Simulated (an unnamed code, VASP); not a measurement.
# Cross-check of Sn24ClO47 (Cl_O) between VASP and the unnamed code, part 2 of 2

Aim: how closely do two programs agree when they are given the same cell, functional and k mesh? Of the first pair: The structure shown is the start of the unnamed-code relaxation below; VASP solves that cell, so the two are compared at the walk's first step.

VASP 6.6.1 and the unnamed code.

So far. Step 3 (VASP: single point, r2SCAN, start cell, pair 1): The run ends at a pressure of 7.64 GPa, with forces up to 13 eV/Å.

### Step 5. The unnamed code: relaxation, r2SCAN

This run makes the geometry at which the two programs are then compared.

The structure compared here is the end of the unnamed-code relaxation.

This is the run of step 2 again, met here at its other cell.

### Step 6. VASP: single point, r2SCAN, relaxed atoms in a fixed cell, pair 2

The same cell, functional and mesh now go to VASP, with its own data sets.

Contents of INCAR:

```
SYSTEM = Sn24ClO47
PREC = Accurate
ENCUT = 580
EDIFF = 1E-06
NELM = 200
ISMEAR = 0
SIGMA = 0.01
LREAL = Auto
ALGO = Normal
METAGGA = R2SCAN
LASPH = .TRUE.
NBANDS = 368
ISPIN = 2
MAGMOM = 0.01 0.01 0.01 0.01 0.01 0.01 0.01 0.01 0.01 0.01 0.01 0.01 0.01 0.01 0.01 0.01 0.01 0.01 0.01 0.01 0.01 0.01 0.01 0.01 0.01 0.01 0.01 0.01 0.01 0.01 0.01 0.01 0.01 0.01 0.01 0.01 0.01 0.01 0.01 0.01 0.01 0.01 0.01 0.01 0.01 0.01 0.01 0.01 0.01 0.01 0.01 0.01 0.01 0.01 0.01 0.01 0.01 0.01 0.01 0.01 0.01 0.01 0.01 0.01 0.01 0.01 0.01 0.01 0.01 0.01 0.01 0.01
LORBIT = 11
LWAVE = .FALSE.
LCHARG = .FALSE.
ISIF = 2
ISYM = 0
NUPDOWN = 1
GGA_COMPAT = .FALSE.
LMIXTAU = .TRUE.
NCORE = 2
```

Contents of POSCAR:

```
Sn24ClO47
1.0
    9.5155030800      0.0000000000      0.0000000000
    0.0000000000      9.5155030800      0.0000000000
    0.0000000000      0.0000000000      9.6020443800
Sn O Cl
24 47 1
Direct
    0.2504072860      0.2487273413      0.1659621236
    0.0049661397      0.9945116295      0.9997578858
    0.2504813649      0.2495716229      0.4997802371
    0.9929383428      0.0065529962      0.3291150781
    0.2503874128      0.2486926388      0.8336029380
    0.9929409670      0.0065290310      0.6704169926
    0.2506926844      0.7488125724      0.1680059610
    0.0024406167      0.4989457118      0.9997491625
    0.2223805698      0.7765291575      0.4997587206
    0.9994540957      0.5000075188      0.3327403486
    0.2507280837      0.7488056393      0.8315026557
    0.9994448850      0.5000190272      0.6667668407
    0.7540901842      0.2453060211      0.1633262836
    0.5005216476      0.9970613992      0.9997784363
    0.7511050788      0.2482423931      0.4997751097
    0.4993134356      0.9999561658      0.3327947141
    0.7541338032      0.2453119505      0.8362102858
    0.4993216432      0.9999586476      0.6667665447
    0.7508531082      0.7491060345      0.1659144354
    0.4938517413      0.5056801040      0.9997789159
    0.7499677740      0.7489220350      0.4997561961
    0.5198273304      0.4795949914      0.3184441102
    0.7507946495      0.7490714140      0.8335682289
    0.5198283949      0.4794652388      0.6811200201
    0.1003940350      0.4044667122      0.1681420791
    0.4034573979      0.0963746797      0.1650269364
    0.1529891832      0.1518634902      0.9996759483
    0.3458777037      0.3486765836      0.9998903162
    0.0996842891      0.4044103297      0.4997533457
    0.4027302248      0.0967795117      0.4997828156
    0.1509559162      0.1545738945      0.3327515896
    0.3538795943      0.3428464791      0.3320739658
    0.1004168676      0.4044838465      0.8313800241
    0.4033889839      0.0962911624      0.8345487204
    0.1509464058      0.1545739558      0.6665359015
    0.3539754045      0.3426981291      0.6678006137
    0.0968452983      0.9023152755      0.1687492885
    0.4055140655      0.5942212193      0.1718838272
    0.1563267496      0.6511497167      0.9996074836
    0.3480922860      0.8434343270      0.9999073257
    0.0804611712      0.9184961499      0.4997613195
    0.1461462568      0.6597105405      0.3348000737
    0.3389686173      0.8539285063      0.3350769066
    0.0968741557      0.9023027743      0.8307776370
    0.4055525130      0.5942082699      0.8276489609
    0.1461160320      0.6597545767      0.6644294005
    0.3390270201      0.8539000983      0.6647096657
    0.6031119339      0.3959773092      0.1511376231
    0.9038505060      0.0958294052      0.1618079255
    0.6572176612      0.1449359447      0.9996499503
    0.8542684724      0.3424695055      0.9998919716
    0.6000558782      0.3990185832      0.4997627105
    0.8992654956      0.1005189270      0.4997663199
    0.6519794272      0.1540279902      0.3312174143
    0.8451553598      0.3476418405      0.3314531790
    0.6031486059      0.3959697457      0.8484488680
    0.9038905446      0.0958522707      0.8377183519
    0.6519639101      0.1540564734      0.6681055963
    0.8451718114      0.3476391621      0.6683058475
    0.5946970752      0.8988166375      0.1681870746
    0.9035469383      0.5963048458      0.1649539724
    0.6510908900      0.6533621560      0.9996514078
    0.8474229918      0.8466983239      0.9998529596
    0.5948374166      0.8995212754      0.4997743735
    0.9031133986      0.5970192633      0.4997398885
    0.6575652752      0.6449417791      0.3315103092
    0.8447333053      0.8487221516      0.3329915780
    0.5947294985      0.8988518493      0.8313572525
    0.9034453301      0.5962453190      0.8345399109
    0.6574218069      0.6449907388      0.6676636185
    0.8447417710      0.8487069045      0.6667759644
    0.3991702002      0.6045521590      0.4998271179
```

Contents of KPOINTS:

```
Points of the shifted mesh
1
Reciprocal
 0.2500000000  0.2500000000  0.2500000000 1
```

PAW data sets: Sn_d, O and Cl (PBE family, release 64).

Launch:

```
$ mpirun -np 8 vasp_std
```

Log:

```text
[banner, memory and clock lines left out]
running    8 mpi-ranks, on    1 nodes
[...]
[... a notice as in an earlier step ...]

 LDA part: xc-table for (None), standard interpolation
 POSCAR, INCAR and KPOINTS ok, starting setup
[...]
entering main loop
       N       E                     dE             d eps       ncg     rms          rms(c)
DAV:   1     0.143079620711E+05    0.14308E+05   -0.25266E+05  1472   0.294E+03
DAV:   2     0.261949265645E+04   -0.11688E+05   -0.11194E+05  1472   0.933E+02
DAV:   3    -0.755991008091E+03   -0.33755E+04   -0.31850E+04  1544   0.374E+02
DAV:   4    -0.121156336258E+04   -0.45557E+03   -0.44512E+03  1704   0.144E+02
[...]
DAV:  24    -0.101111161154E+04   -0.49196E-04   -0.16594E-05  1760   0.145E-02    0.156E-02
DAV:  25    -0.101111163561E+04   -0.24074E-04   -0.17586E-05  1488   0.116E-02    0.559E-03
DAV:  26    -0.101111163467E+04    0.94090E-06   -0.20256E-06   976   0.540E-03
   1 F= -.10111116E+04 E0= -.10111116E+04  d E =-.251896E-19  mag=     1.0000
```

From OUTCAR (step 6):

```text
  FREE ENERGIE OF THE ION-ELECTRON SYSTEM (eV)
  ---------------------------------------------------
  free  energy   TOTEN  =     -1011.1116346733 eV

  energy  without entropy=    -1011.1116346733  energy(sigma->0) =    -1011.11163467

 magnetization (x)
# of ion       s       p       d       tot
------------------------------------------
    1        0.019   0.000   0.000   0.019
    2        0.015   0.002  -0.000   0.017
    3        0.024   0.001   0.000   0.025
    4        0.016   0.002   0.000   0.019
    5        0.019   0.000   0.000   0.019
    6        0.016   0.002   0.000   0.019
    7        0.023   0.001   0.000   0.024
    8        0.016   0.002  -0.000   0.017
    9        0.026   0.001   0.000   0.027
   10        0.017   0.002  -0.000   0.019
   11        0.023   0.001   0.000   0.024
   12        0.018   0.002  -0.000   0.019
   13        0.017   0.000   0.000   0.018
[...]
--------------------------------------------------
tot          0.663   0.217   0.000   0.880
```

The run ends at a pressure of 5.73 GPa, with forces up to 0.10 eV/Å.

### Step 7. Differences

Compared:

```tsv
quantity	unnamed code	VASP	difference
total moment, fixed by the input (μB)	1.00	1.00	0.00
```

Forces on 7 of the 72 atoms, those with the largest forces and the largest differences (eV/Å; atoms numbered as in POSCAR):

```tsv
atom	unnamed code x, y, z	VASP x, y, z
Sn9	-0.007, -0.002, -0.002	0.061, -0.077, -0.004
Sn22	-0.002, -0.003, -0.003	-0.050, 0.042, 0.075
Sn24	-0.003, 0.001, 0.002	-0.049, 0.048, -0.076
O38	0.003, -0.001, 0.007	-0.042, 0.042, 0.033
O45	0.003, 0.000, -0.006	-0.041, 0.042, -0.032
O48	-0.001, 0.002, -0.001	0.039, -0.039, -0.056
O56	-0.001, 0.000, 0.001	0.039, -0.040, 0.055
```

The forces differ by 21 meV/Å r.m.s., where the r.m.s. force is 0.005 eV/Å in the unnamed code and 0.022 eV/Å in VASP: the atoms lie near their places of rest in the unnamed code, so a percentage would say little (all taken over all components).

### Step 8. What came out

```yaml
r_m_s_force_difference_single_point_r2scan_start_cell_pair_1: 1.7 % of the r.m.s. force
r_m_s_force_difference_single_point_r2scan_relaxed_atoms_in_a_fixed_cell_pair_2: 21 meV/Å
```

**Reading.** The r.m.s. force difference is 21 meV/Å (single point, r2SCAN, relaxed atoms in a fixed cell, pair 2), beyond the 12 meV/Å picked in this series as the mark of a large difference. What causes the difference of the single point, r2SCAN, relaxed atoms in a fixed cell, pair 2 pair stays open here. How closely two codes agree says nothing of how well the functional describes the real material.

[Lines on the potential files, build, host, timing and source positions are cut from VASP's logs without a mark.]

[Logs are printed without paths, hosts, clocks, repeated set-up lines and the standing remarks that a program may print on its own settings, such as how far it seeks lower states.]

[Hosts, paths, dates, database ids (printed as entryN), source tags and the programs' standing remarks are cut or masked in the printed files.]

[VASP runs that did not converge can be left out without a line of their own.]
